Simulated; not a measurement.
## Calculated gradients around a point defect for ZrO2 with an O vacancy

Defect: an O vacancy, cell charge +2, 23 atoms; a supercell of ZrO2 (space group P4_2/nmc) built from a Materials Project structure (computed, not necessarily an observed phase), with the ions relaxed around the defect (PBE).

Space group Imm2 (No. 44); a = 7.2003, b = 7.2003, c = 10.4503 Å.

```
site  Wyckoff  site symmetry       x       y       z
 Zr1       4c            .m.  0.7571  0.0000  0.2435
 Zr2       4c            .m.  0.7545  0.0000  0.7484
 Zr5       4d            m..  0.5000  0.2649  0.5052
 Zr6       4d            m..  0.5000  0.2556  0.0033
  O9       2b            mm2  0.5000  0.0000  0.8914
 O10       2a            mm2  0.0000  0.0000  0.3898
 O11       2a            mm2  0.5000  0.5000  0.3904
 O12       2b            mm2  0.5000  0.0000  0.6289
 O13       2b            mm2  0.0000  0.5000  0.6588
 O14       2a            mm2  0.5000  0.5000  0.1422
 O15       2a            mm2  0.5000  0.5000  0.6337
 O16       8e              1  0.7522  0.2494  0.6075
 O20       8e              1  0.7196  0.2310  0.3584
```

One atom of each set is listed; the run and its k-mesh use a cell of 23 atoms with edges of 7.30, 7.30, 7.30 Å.

The vacancy sits at fractional position (0.5000, 0.0000, 0.4009).

Level of theory: DFT, PBE, plane waves and PAW, scalar-relativistic, 420 eV cutoff, Γ-centred 4×4×4 k-points, Fermi–Dirac smearing 0.01 eV, cell charge +2.

V_zz is the principal component of the electric field gradient with the largest magnitude, η = (V_xx − V_yy)/V_zz and C_Q = eQV_zz/h.

Moments used: Q(91Zr) = -176.0 mb; Q(17O) = -25.58 mb.

The last gradient column comes from a run on the pure host: its own cell of 6 atoms at the same lattice, PBE, 9×9×7 k-points, ions relaxed with PBE. Small differences can come from the two k-meshes. Its pressure is 4 GPa.

(1) What gradients do the nuclei at and around the defect feel?

Results:

(1) The run is not spin-polarised.

```csv
site,atoms alike,distance (Å),to the next image (Å),V_zz (10²¹ V/m²),η,C_Q (MHz),V_zz (η) in the pure host
Zr5,2,2.20,5.40,13.98,0.10,-59.5,5.57 (0.00)
O20,4,2.34,5.54,3.23,0.13,-2.00,0.82 (0.15)
O12,1,2.38,5.83,3.37,0.17,-2.08,0.82 (0.15)
Zr1,2,2.48,5.37,3.76,0.42,-16.0,5.57 (0.00)
O13,1,2.53,5.76,2.23,0.18,-1.38,0.82 (0.15)
O16,4,3.34,3.98,-1.49,0.64,0.925,0.82 (0.15)
O11,1,3.60,3.60,-2.56,0.57,1.58,0.82 (0.15)
O10,1,3.60,3.60,-1.28,0.65,0.790,0.82 (0.15)
Zr2,2,4.07,4.32,-3.42,0.66,14.5,5.57 (0.00)
Zr6,2,4.15,4.15,2.87,0.22,-12.2,5.57 (0.00)
O15,1,4.34,4.34,-0.96,0.07,0.595,0.82 (0.15)
O14,1,4.40,4.40,-0.70,0.12,0.432,0.82 (0.15)
O9,1,5.09,5.09,0.42,0.66,-0.259,0.82 (0.15)
```

Against the pure host, among the host's own atoms, the gradient tensor moves most on Zr5 at 2.20 Å, by 15.55 along its most changed direction (V_zz from 5.57 to 13.98, now along another axis); on O9, the farthest listed (5.09 Å), it moves by 0.40. On Zr5, O20, O12, O13, O16, O11, Zr2, O15 and O14 the largest value lies along another axis than in the host, so the two V_zz can't be compared directly. On O10 the defect's part outweighs the host's, and V_zz turns sign along the same axis.

The defect repeats with the cell of 23 atoms, so it feels its images. O11, O10, Zr2, Zr6, O15, O14 and O9 lie about as near to a second image as to the first, so V_zz and η there (zeros too) aren't those beside a lone defect. A uniform background compensates the cell's charge. Without spin–orbit coupling (the program notes it for Zr) the gradients can shift by some per cent, and by up to a factor of two, as the program warns.

Cost: of two timed runs behind this (inputs of 6 to 23 atoms), the shorter needed 17 s of wall time and the longer 6.5 min, on one thread of Arm Neoverse V1. Launch command: `dft run input.yaml --threads 1 --pin off --max-ram 3072MiB --backend cpu --events-out ev --progress --plain --runs-dir out`. The machines were shared, and the program was a development build.
